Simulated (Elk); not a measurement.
Write the native input for Elk 11.2.3 (patched build) that does the following.

| Quantity | Value |
| --- | --- |
| Task | TDDFT spectrum |
| Functional | LDA |
| Potentials or basis | APW+lo light |
| rgkmax | 7 |
| k mesh | 8 × 8 × 6 |
| Occupations | fermi-dirac, width 0.136 eV |
| Spin | no spin polarisation |
| tasks | [0, 120, 121, 320] |
| Muffin-tin radii | Hf 2.53, B 1.63 bohr |
| gmaxvr | 12 |
| lmaxo | 7 |
| nempty | 20 |
| epspot | 1e-06 |
| epsengy | 1e-05 |
| maxscl | 120 |
| fxctype | 200 |
| gmaxrf | 1 |
| lmaxi | 2 |
| ptnucl | no |
| reducebf | 0.7 |
| ngridq | 8 × 8 × 6 |
| wplot | 200,100,0,0,1 |
| optcomp | [[1, 1]] |

Crystal: HfB2.

```
Hf B
1.0
     3.14000    0.00000    0.00000
    -1.57000    2.71932    0.00000
     0.00000    0.00000    3.48000
Hf B
1 2
Direct
  0.00000 0.00000 0.00000
  0.66667 0.33333 0.50000
  0.33333 0.66667 0.50000
```

The input as run:

elk.in

```
tasks
  0
  120
  121
  320

xctype
  3

rgkmax
  7.0

gmaxvr
  12.0

lmaxo
  7

nempty
  20

epspot
  1e-06

epsengy
  1e-05

maxscl
  120

stype
  3

swidth
  0.004997908

fxctype
  200

gmaxrf
  1

lmaxi
  2

ptnucl
  .false.

reducebf
  0.7

ngridq
  8 8 6

wplot
  200 100 0
  0.0 1.0

optcomp
  1 1

sppath
  './'

avec
  5.93374003132 0.00000000000 0.00000000000
  -2.96687001566 5.13876960661 0.00000000000
  0.00000000000 0.00000000000 6.57624691370

atoms
  2
  'Hf.in'
  1
  0.0000000000 0.0000000000 0.0000000000   0.000 0.000 0.000
  'B.in'
  2
  0.6666666667 0.3333333333 0.5000000000   0.000 0.000 0.000
  0.3333333333 0.6666666667 0.5000000000   0.000 0.000 0.000

ngridk
  8 8 6
```

Hf.in

```
 'Hf'                                       : spsymb
 'hafnium'                                  : spname
  -72.0000                                  : spzn
   325367.3659                              : spmass
  0.235702E-06    2.5300    52.7922    700    : rminsp, rmt, rmaxsp, nrmt
  21                                        : nstsp
   1   0   1   2.00000  T                   : nsp, lsp, ksp, occsp, spcore
   2   0   1   2.00000  T
   2   1   1   2.00000  T
   2   1   2   4.00000  T
   3   0   1   2.00000  T
   3   1   1   2.00000  T
   3   1   2   4.00000  T
   3   2   2   4.00000  T
   3   2   3   6.00000  T
   4   0   1   2.00000  T
   4   1   1   2.00000  T
   4   1   2   4.00000  T
   4   2   2   4.00000  T
   4   2   3   6.00000  T
   4   3   3   6.00000  F
   4   3   4   8.00000  F
   5   0   1   2.00000  F
   5   1   1   2.00000  F
   5   1   2   4.00000  F
   5   2   2   2.00000  F
   6   0   1   2.00000  F
   1                                        : apword
    0.1500   0  F                           : apwe0, apwdm, apwve
   0                                        : nlx
   7                                        : nlorb
   0   2                                    : lorbl, lorbord
    0.1500   0  F                           : lorbe0, lorbdm, lorbve
    0.1500   1  F
   1   2                                    : lorbl, lorbord
    0.1500   0  F                           : lorbe0, lorbdm, lorbve
    0.1500   1  F
   2   2                                    : lorbl, lorbord
    0.1500   0  F                           : lorbe0, lorbdm, lorbve
    0.1500   1  F
   3   2                                    : lorbl, lorbord
    0.1500   0  F                           : lorbe0, lorbdm, lorbve
    0.1500   1  F
   3   2                                    : lorbl, lorbord
    0.1500   0  F                           : lorbe0, lorbdm, lorbve
   -0.5852   0  T
   0   2                                    : lorbl, lorbord
    0.1500   0  F                           : lorbe0, lorbdm, lorbve
   -2.4529   0  T
   1   2                                    : lorbl, lorbord
    0.1500   0  F                           : lorbe0, lorbdm, lorbve
   -1.2221   0  T
```

B.in

```
 'B'                                        : spsymb
 'boron'                                    : spname
  -5.00000                                  : spzn
   19707.24742                              : spmass
  0.894427E-06    1.6300    45.4840    300    : rminsp, rmt, rmaxsp, nrmt
   3                                        : nstsp
   1   0   1   2.00000  T                   : nsp, lsp, ksp, occsp, spcore
   2   0   1   2.00000  F
   2   1   1   1.00000  F
   1                                        : apword
    0.1500   0  F                           : apwe0, apwdm, apwve
   0                                        : nlx
   2                                        : nlorb
   0   2                                    : lorbl, lorbord
    0.1500   0  F                           : lorbe0, lorbdm, lorbve
    0.1500   1  F
   1   2                                    : lorbl, lorbord
    0.1500   0  F                           : lorbe0, lorbdm, lorbve
    0.1500   1  F
```

Potentials or basis: APW+lo light.

Launch:

```bash
$ OMP_NUM_THREADS=4 elk
```

It gave:

| Property | Result |
| --- | --- |
| Band gap on the k mesh | none (metal or under the smearing width) |
| Density of states at the Fermi level | 0.27 states/eV per cell |

Caveat: the basis isn't converged for spectra; the basis is light, so values aren't converged; this program's response values are known to be off in such a case and aren't listed; spectra need much finer meshes, so this one isn't converged; the intraband (Drude) part of a metal's response may be missing; some core charge leaks from the spheres.

Wall time 86 s on 4 threads of Arm Neoverse N1, on a shared host, peak memory 0.16 GiB.
